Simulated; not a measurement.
# BaZrO3: the effect of functional

The system is BaZrO3.

```
CELL_PARAMETERS angstrom
4.19134 0.00000 0.00000
0.00000 4.19134 0.00000
0.00000 0.00000 4.19134
ATOMIC_POSITIONS crystal
Ba 0.00000 0.00000 0.00000
Zr 0.50000 0.50000 0.50000
O 0.50000 0.50000 0.00000
O 0.50000 0.00000 0.50000
O 0.00000 0.50000 0.50000
```

Alike in all runs:

| Property | Result |
| --- | --- |
| Program | unnamed code |
| Task | band structure |
| Potentials or basis | all-electron LAPW, scalar-relativistic |
| Basis error allowed | 0.002 eV/atom |
| k mesh | 6 × 6 × 6 |
| Occupations | fermi-dirac, width 0.05 eV |
| Spin | no spin polarisation |

```tsv
functional	cutoff	gap on the mesh (eV)	pressure (GPa)
PBEsol	319 eV (chosen from the basis error)	?	?
LDA	319 eV (chosen from the basis error)	3.13	-5.1
r2SCAN	320 eV (chosen from the basis error)	3.75	1.6
```

Problem. What does the run with functional PBEsol give?

Solution. gap on the mesh 3.15 eV; pressure -1.2 GPa.

Caveats: spin-orbit coupling is left out, which moves the levels of the heavy elements.

Runs at the PBE level aren't shown here.

Wall-clock times with 5 atoms in the input: PBEsol band structure, 47 s; LDA band structure, 49 s; r2SCAN band structure, 55 s. They ran on 4 threads of AMD EPYC (Zen 3). The times give a sense of scale, and aren't a controlled comparison. The hosts were shared, and the program was a development build.
